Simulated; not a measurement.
Crystal: SnS.

```
Sn S
1.0
     2.07400   -5.74000    0.00000
     2.07400    5.74000    0.00000
     0.00000    0.00000    4.17700
Sn S
2 2
Direct
  0.12000 0.88000 0.75000
  0.88000 0.12000 0.25000
  0.34900 0.65100 0.75000
  0.65100 0.34900 0.25000
```

Measurements of this composition are mostly on another form, of space group No. 62.

| Property | Result |
| --- | --- |
| Program | unnamed code |
| Task | relaxation of cell and atoms |
| Functional | revPBE |
| Dispersion | D4 |
| Potentials or basis | built-in PAW |
| Cutoff | 420 eV (not typed: the program's choice for these potentials) |
| k mesh | 7 × 7 × 7 |
| Occupations | fermi-dirac, width 0.05 eV |
| Spin | no spin polarisation |

At the start: volume 24.86 Å³/atom.

Task: How do energy, volume and symmetry change on relaxing?

Result: It ends after 7 steps and the volume is 23.01 Å³/atom (-7.5 %); space group Cmcm (No. 63, to 0.05 Å).

Step by step:
```
step  energy change (eV)  largest force (eV/Å)  volume (Å³)
   1              0.0000                0.4038        99.45
   2             -0.1037                0.0668        93.04
   3             -0.1074                0.0478        92.08
   4             -0.1076                0.0134        92.05
   5             -0.1077                0.0006        91.92
   6             -0.1077                0.0007        92.03
   7             -0.1063                0.0009        92.03
```

Final structure:
```
Sn S
1.0
     2.01994   -5.62852    0.00000
     2.01994    5.62852    0.00000
     0.00000    0.00000    4.04748
Sn S
2 2
Direct
  0.12169 0.87831 0.75000
  0.87831 0.12169 0.25000
  0.35246 0.64754 0.75000
  0.64754 0.35246 0.25000
```

Caveat: the plane-wave basis is chosen anew once the cell has moved, so the energies of steps on either side of that aren't comparable; the PAW data sets come from PBE, with cores solved anew for the run's functional, which leaves a small shift of forces and pressure.

Cost: the revPBE+D4 cell relaxation behind this (4 atoms in its input) needed 42 s on 2 threads of Intel Xeon at 2.7 GHz, with a peak memory of 0.51 GiB. Launch command: `dft run input.yaml --threads 2 --pin off --max-ram 5632MiB --backend cpu --events-out ev --progress --plain --runs-dir out`. The host was shared with other jobs. The program was a development build.
